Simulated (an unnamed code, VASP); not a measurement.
TlBr in VASP and in the unnamed code

```
Tl Br
1.0
     0.00000    3.34204    3.34204
     3.34204    0.00000    3.34204
     3.34204    3.34204    0.00000
Tl Br
1 1
Cartesian
  0.0000 0.0000 0.0000
  3.3420 3.3420 3.3420
```

The cell comes from a database or a generator and needn't be the stable form of this composition.

Alike in both runs: task single point; functional PBE; k mesh 4 × 4 × 4; occupations gaussian, width 0.1 eV; no spin polarisation.

|  | VASP | unnamed code |
| --- | --- | --- |
| version | VASP 6.6.1 | unnamed code |
| potentials or method | VASP PAW PBE potentials, release 64 (Tl_d, Br) | scalar-relativistic, plane waves, PAW |
| plane-wave cutoff (eV) | 520 | 420 |
| valence electrons in the cell | 20 | 20 |

VASP gave:

```
gap on the k mesh at the Fermi level (eV) : 2.18
least direct gap on the mesh (eV)         : 2.18
pressure (GPa)                            : 0.7
```

**Question.** Estimate the unnamed code's values.

**Answer.** gap on the k mesh at the Fermi level (eV): 2.17; least direct gap on the mesh (eV): 2.17; pressure (GPa): 0.8.

Caveats: spin-orbit coupling is left out, which as a rule narrows the gap of such compounds by several tenths of an eV. A k mesh can miss the band edges.

Cost of the runs:

- unnamed code: 2.4 s of wall time on 1 thread (processor not recorded), started by `dft run input.yaml --threads 1 --pin off --max-ram 1331MiB --backend cpu --events-out ev --progress --plain --runs-dir out`.

Each time is that of a single run on a shared host, so it is rough. A time includes anything else that the run computed. The unnamed code was a development build.
